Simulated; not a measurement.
# Al17CdN18: the cost of one run

Method: DFT PBE, scalar-relativistic, plane waves, PAW.

4 further runs of the same task are left out: 4 set aside as unsound or not needed.

**1. The structure to begin with**

The cell holds 36 atoms (Al17CdN18): a = 7.387 Å, b = 7.387 Å, c = 7.387 Å, α = 78.93°, β = 78.93°, γ = 78.93°.

The coordinates of this cell stand in the input of its own run.

The host was relaxed before at PBE: a = 3.130 Å, b = 3.130 Å, c = 5.018 Å, α = 90.00°, β = 90.00°, γ = 120.00° (conventional cell), 10.645 Å³/atom.

Places, in fractions of the supercell: Cd in place of Al at (0.278, 0.278, 0.945). The start keeps the symmetry of the ideal site.

Earlier runs gave the host's free energy in this supercell, -16636.564 eV, its gap, 4.03 eV, and ε0 = 8.80.

**2. Charge 0, atoms relaxed**

Input file input.yaml:

```yaml
crystal:
  lattice:
    - [4.6953054387, -2.710835859, -5.0180193796]
    - [-4.6953054387, -2.710835859, -5.0180193796]
    - [0.0, 5.4216717179, -5.0180193796]
  atoms:
    - { symbol: Cd, position: [0.2780327949, 0.2780327949, 0.9446994615], spin: 0.2 }
    - { symbol: Al, position: [0.9446994615, 0.2780327949, 0.2780327949] }
    - { symbol: Al, position: [0.6113661282, 0.9446994615, 0.9446994615] }
    - { symbol: Al, position: [0.6113661282, 0.2780327949, 0.6113661282] }
    - { symbol: Al, position: [0.2780327949, 0.9446994615, 0.2780327949] }
    - { symbol: Al, position: [0.9446994615, 0.6113661282, 0.9446994615] }
    - { symbol: Al, position: [0.9446994615, 0.9446994615, 0.6113661282] }
    - { symbol: Al, position: [0.6113661282, 0.6113661282, 0.2780327949] }
    - { symbol: Al, position: [0.2780327949, 0.6113661282, 0.6113661282] }
    - { symbol: Al, position: [0.889143906, 0.2224772393, 0.889143906] }
    - { symbol: Al, position: [0.5558105727, 0.2224772393, 0.2224772393] }
    - { symbol: Al, position: [0.2224772393, 0.889143906, 0.889143906] }
    - { symbol: Al, position: [0.2224772393, 0.2224772393, 0.5558105727] }
    - { symbol: Al, position: [0.889143906, 0.889143906, 0.2224772393] }
    - { symbol: Al, position: [0.5558105727, 0.5558105727, 0.889143906] }
    - { symbol: Al, position: [0.5558105727, 0.889143906, 0.5558105727] }
    - { symbol: Al, position: [0.2224772393, 0.5558105727, 0.2224772393] }
    - { symbol: Al, position: [0.889143906, 0.5558105727, 0.5558105727] }
    - { symbol: "N", position: [0.150856094, 0.150856094, 0.8175227607], spin: 0.2 }
    - { symbol: "N", position: [0.8175227607, 0.150856094, 0.150856094] }
    - { symbol: "N", position: [0.4841894273, 0.8175227607, 0.8175227607] }
    - { symbol: "N", position: [0.4841894273, 0.150856094, 0.4841894273] }
    - { symbol: "N", position: [0.150856094, 0.8175227607, 0.150856094] }
    - { symbol: "N", position: [0.8175227607, 0.4841894273, 0.8175227607] }
    - { symbol: "N", position: [0.8175227607, 0.8175227607, 0.4841894273] }
    - { symbol: "N", position: [0.4841894273, 0.4841894273, 0.150856094] }
    - { symbol: "N", position: [0.150856094, 0.4841894273, 0.4841894273] }
    - { symbol: "N", position: [0.0953005385, 0.4286338718, 0.0953005385], spin: 0.2 }
    - { symbol: "N", position: [0.7619672051, 0.4286338718, 0.4286338718] }
    - { symbol: "N", position: [0.4286338718, 0.0953005385, 0.0953005385], spin: 0.2 }
    - { symbol: "N", position: [0.4286338718, 0.4286338718, 0.7619672051], spin: 0.2 }
    - { symbol: "N", position: [0.0953005385, 0.0953005385, 0.4286338718] }
    - { symbol: "N", position: [0.7619672051, 0.7619672051, 0.0953005385] }
    - { symbol: "N", position: [0.7619672051, 0.0953005385, 0.7619672051] }
    - { symbol: "N", position: [0.4286338718, 0.7619672051, 0.4286338718] }
    - { symbol: "N", position: [0.0953005385, 0.7619672051, 0.7619672051] }
  host:
    lattice:
      - [3.1302036258, 0.0, 0.0]
      - [-1.5651018129, 2.710835859, 0.0]
      - [0.0, 0.0, 5.0180193796]
    atoms:
      - { symbol: Al, position: [0.6666666667, 0.3333333333, 0.4992349487] }
      - { symbol: Al, position: [0.3333333333, 0.6666666667, 0.9992349487] }
      - { symbol: "N", position: [0.6666666667, 0.3333333333, 0.8807650513] }
      - { symbol: "N", position: [0.3333333333, 0.6666666667, 0.3807650513] }
basis:
  ecutwfc: 420
  xc_grid: 2
kpoints:
  mp_grid: { grid: [2, 2, 2], shift: [0.5, 0.5, 0.5] }
hamiltonian:
  xc: pbe
scf:
  occupations: { method: gaussian, width: 0.02 }
  lower_state_search: "off"
output:
  forces: true
  stress: false
  eigenvalues: true
  populations: true
  charged_corrections:
    defect_position: [0.27803279, 0.27803279, 0.94469946]
    epsilon: [[8.2882, 0.0, 0.0], [0.0, 8.2882, 0.0], [0.0, 0.0, 9.8362]]
  write_density: true
  write_potential: true
  elf: true
  volumetric_format: npy
magnetization:
  spin_polarized: true
relax:
  adjacent_minimum: "off"
  f_tol: 0.03
  max_steps: 40
```

Run with:

```sh
dft run input.yaml --threads 8 --pin off --max-ram 16384MiB --backend cpu --events-out ev --progress --plain --runs-dir out
```

What time and memory should one allow on 8 threads of Arm Neoverse V1, shared host?

About 32 s, with a peak of 1.2 GiB.
